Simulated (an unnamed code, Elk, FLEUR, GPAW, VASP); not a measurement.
# Equation of state of Cu under PBE

```cif
data_structure
_symmetry_space_group_name_H-M 'Fm-3m'
_symmetry_Int_Tables_number 225
_cell_length_a 3.6150
_cell_length_b 3.6150
_cell_length_c 3.6150
_cell_angle_alpha 90.000
_cell_angle_beta 90.000
_cell_angle_gamma 90.000
_cell_volume 47.24
loop_
_atom_site_label
_atom_site_type_symbol
_atom_site_symmetry_multiplicity
_atom_site_Wyckoff_symbol
_atom_site_fract_x
_atom_site_fract_y
_atom_site_fract_z
_atom_site_occupancy
Cu1 Cu 4 a 0.00000 0.00000 0.00000 1
```

The cell was scaled at fixed shape and fractions and run with VASP, PBE PAW files Cu, 520 eV; PBE, k mesh 13 × 13 × 13 on the cell of 1 atom, fermi-dirac occupations of 0.05 eV, no spin polarisation, no spin-orbit coupling. Energies are those that the program minimises, any entropy of the smearing included. For a metal such a mesh isn't converged to the digits shown.

```tsv
V (Å³/atom)	energy over the lowest row (meV/atom)
11.1018	33.84
11.3380	17.55
11.5742	6.89
11.8104	1.24
12.0466	0.00
12.2828	?
12.5190	8.91
```

Problem. Fit the third-order Birch-Murnaghan form, give V0, B0 and B′, and predict the energy left open.

Solution. With y = (V0/V)^(2/3), E = E0 + (9 V0 B0/16) [(y - 1)³ B′ + (y - 1)² (6 - 4y)]. Least squares through the rows shown give V0 = 11.9981 Å³/atom, E0 = -0.08 meV, B0 = 138.8 GPa (1 eV/Å³ = 160.218 GPa) and B′ = 5.06, with a largest miss of 0.01 meV. At V = 12.2828 the form with these constants gives 2.71 meV; the run gave 2.70 meV an atom. Other set-ups at this level, from all their volumes (Å³/atom, GPa): unnamed code, unnamed-code PAW (earlier soft set): V0 11.938, B0 141.9; Elk, all-electron APW+lo, large basis: V0 11.939, B0 142; FLEUR, all-electron, FLAPW: V0 11.945, B0 141.8; GPAW, PAW data sets generated for this functional: V0 12.079, B0 137.9. Measured volume: 11.81 Å³/atom at 298 K (a printed reference work), so the fit lies +1.6 % from it. The runs are for a static lattice.

Wall-clock times, where recorded: PBE equation of state in the unnamed code, 7.4 s on one thread. The hosts were shared, and the unnamed code was a development build.
